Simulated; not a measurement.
CeI4O12 — ¹⁷O NMR of the central transition

Cell: a COD entry, its atoms then relaxed with PBE in this cell.

```cif
data_CeI4O12
_symmetry_space_group_name_H-M 'P4_2/n:1'
_symmetry_Int_Tables_number 86
_cell_length_a 9.9000
_cell_length_b 9.9000
_cell_length_c 5.3200
_cell_angle_alpha 90.000
_cell_angle_beta 90.000
_cell_angle_gamma 90.000
loop_
_atom_site_label
_atom_site_type_symbol
_atom_site_symmetry_multiplicity
_atom_site_Wyckoff_symbol
_atom_site_fract_x
_atom_site_fract_y
_atom_site_fract_z
Ce Ce 2 b 0.0000 0.0000 0.5000
I I 8 g 0.2764 0.9967 0.0344
O11 O 8 g 0.1956 0.9119 0.3032
O19 O 8 g 0.1527 0.9228 0.8079
O27 O 8 g 0.4124 0.8761 0.9893
```

One atom of each set is listed.

Computed with an electronic-structure code: DFT, PBE, plane waves and PAW, scalar-relativistic, 420 eV cutoff, Γ-centred 2×2×4 k-points, Fermi–Dirac smearing 0.02 eV.

¹⁷O has I = 5/2 and Q = -25.58 mb (Pyykkö 2018); at 21.1 T its Larmor frequency is ν₀ = 121.8 MHz. Only the quadrupole interaction is simulated: positions count from each site's isotropic chemical shift, and J coupling is left out, as are shift anisotropy and dipolar coupling, which fast spinning averages.

Problem. Give C_Q, η, the quadrupolar product P_Q = |C_Q|(1 + η²/3)^½, the second-order isotropic shift and the breadth of the pattern (fast magic-angle spinning) for each O site.

Solution. 

```csv
site,first shell,C_Q (MHz),η,P_Q (MHz),δ_QIS (ppm),breadth (kHz)
O11,1 I at 1.84 Å; also 1 Ce at 2.37 Å,-9.00,0.18,9.04,-33.0,9.05
O19,1 I at 1.87 Å; also 1 Ce at 2.36 Å,-8.39,0.18,8.43,-28.7,7.87
O27,1 I at 1.82 Å,-8.47,0.47,8.78,-31.1,8.81
```

δ_QIS = −(ν_Q²/30ν₀²)[I(I+1) − 3/4](1 + η²/3) × 10⁶ ppm with ν_Q = 3|C_Q|/[2I(2I−1)]; it falls as 1/B₀² in ppm, and the breadth as 1/B₀ in kHz.

At O11, O19 and O27 V_zz points along its bond to I (within 6°) in each case.

Without spin–orbit coupling the gradients at and beside I can be off by some per cent, at some sites by more. The database positions were far from equilibrium, so the relaxed structure may not be the compound's real one.

The relaxation (8 steps) took 12 min of wall time (12 min of CPU time) and 1.4 GiB at its peak, on 1 thread of Arm Neoverse V2 (aarch64; 8 cores open to the job, memory cap 3.0 GiB, no GPU), a shared host with a load of 0.6 a core.
